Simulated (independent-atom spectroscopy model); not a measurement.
## Simulated characterisation of TiGa

Density 6.321 g/cm³ (from a DFT-relaxed cell); formula mass 118 g/mol; mass fractions Ti 40.7 %, Ga 59.3 %.

**Ion backscattering.** Calculated for a thin film: kinematic factor at the mean atomic weight, Rutherford cross section in the laboratory frame with L'Ecuyer screening, area = atoms × cross section. Energy loss, isotope splitting and nuclear resonances are left out, resolution is ideal, and atoms about as light as the ion give no peak.

Conditions: 2 MeV ⁴He ions, scattering angle 150°.

```tsv
energy (keV)	assignment	relative intensity	kinematic factor	cross section (b/sr)
1463	Ti	50.1	0.7314	0.709
1614	Ga	100.0	0.8069	1.42
```

**Neutron scattering length density.** Calculated from tabulated bound coherent scattering lengths (real part) and cross sections, with absorption scaled as 1/v; nuclear scattering only.

Wavelength 1.798 Å.

| Property | Result |
| --- | --- |
| Scattering length density | 1.27 × 10⁻⁶ Å⁻² |
| Critical q | 0.00798 Å⁻¹ |
| Absorption coefficient | 0.286 cm⁻¹ |
| Incoherent coefficient | 0.0981 cm⁻¹ |
| N × coherent cross section (no crystal structure) | 0.264 cm⁻¹ |
| 1/e length, absorption and incoherent | 26.0 mm |
| X-ray scattering length density at Cu Kα (rₑNΣf₁, Henke) | 47.4 × 10⁻⁶ Å⁻² |
